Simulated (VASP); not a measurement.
A run of VASP 6.6.1:

Contents of INCAR:

```
PREC = Accurate ; ENCUT = 600
EDIFF = 1E-7 ; ISMEAR = 1
SIGMA = 0.1 ; LREAL = F
LASPH = T ; NELM = 100
ALGO = Normal ; ISIF = 3
LWAVE = F ; LCHARG = F
GGA = PE ; IBRION = 2
NSW = 60 ; EDIFFG = -0.005
```

The input KPOINTS:

```
regular mesh
0
Gamma
  7 12 9
```

File POSCAR:

```
TiSi
1.0
    6.5122307500      0.0000000000      0.0000000000
    0.0000000000      3.6317416400      0.0000000000
    0.0000000000      0.0000000000      4.9934836100
Ti Si
4 4
Direct
    0.6756838300      0.2500000000      0.3717841900
    0.3243161700      0.7500000000      0.6282158100
    0.8243161700      0.7500000000      0.8717841900
    0.1756838300      0.2500000000      0.1282158100
    0.5439299900      0.2500000000      0.8553978900
    0.4560700100      0.7500000000      0.1446021100
    0.9560700100      0.7500000000      0.3553978900
    0.0439299900      0.2500000000      0.6446021100
```

Potentials or basis: VASP PAW PBE potentials, release 64 (Ti_sv, Si).

Launch:

```sh
$ cat potpaw_PBE.64/Ti_sv/POTCAR potpaw_PBE.64/Si/POTCAR > POTCAR
$ mpirun -np 1 vasp_std > vasp.out
```

Hardware: 1 thread of Intel(R) Xeon(R) 6975P-C (Granite Rapids), on a shared host.

Problem. How long does it take, and how much memory?

Solution. It took 35 min on 1 thread of Intel(R) Xeon(R) 6975P-C (Granite Rapids), with other jobs on the host, peak memory 0.69 GiB. Counts: scf iterations 76, k points 140, ion steps 8.
